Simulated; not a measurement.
GdGa2 (P6/mmm), DFT, PBE, PAW with the program's default frozen-core files, scalar-relativistic.

Command: `dft run input.yaml --threads 2 --pin off --max-ram 6144MiB --backend cpu --events-out ev --progress --plain --runs-dir out`

```yaml
crystal:
  lattice:
    - [4.223, 0.0, 0.0]
    - [-2.1115, 3.6572252802, 0.0]
    - [0.0, 0.0, 4.137]
  atoms:
    - { symbol: Gd, position: [0.0, 0.0, 0.0], spin: 3.97 }
    - { symbol: Ga, position: [0.3333333333, 0.6666666667, 0.5] }
    - { symbol: Ga, position: [0.6666666667, 0.3333333333, 0.5] }
magnetization:
  spin_polarized: true
  initial_magnetization: 3.97
  spin_locking: { lock_magnetization: hard }
kpoints:
  mp_grid: { grid: [7, 7, 6] }
scf:
  occupations: { method: fixed }
  max_iter: 60
hamiltonian:
  xc: pbe
  pseudopotentials: { kind: paw }
output:
  forces: true
  stress: true
  eigenvalues: true
```

Question: How does this run end?

Answer: The program refused the input. Fixed occupations need whole electron counts in each spin channel, which a fractional held moment doesn't give.
```
Error: inconsistent input (scf.occupations.method, magnetization.initial_magnetization): a σ = 0 step fill (method: fixed, or a smearing width below the step floor) with lock_magnetization: hard fills the spin channels independently at N_up = (N_el + M)/2 = 23.985 and N_down = (N_el − M)/2 = 20.015 (N_el = 44, M = 3.97) — both must be integers for a σ = 0 step fill; set magnetization.initial_magnetization to an even integer, or use a smearing method with a finite width, such as fermi_dirac
```

Time and hardware: the run behind this (3 atoms in its input) lasted 0.07 s of wall time on 2 threads of Arm Neoverse V1, with a peak memory of 0.077 GiB. The host was shared with other jobs. The program was a development build.
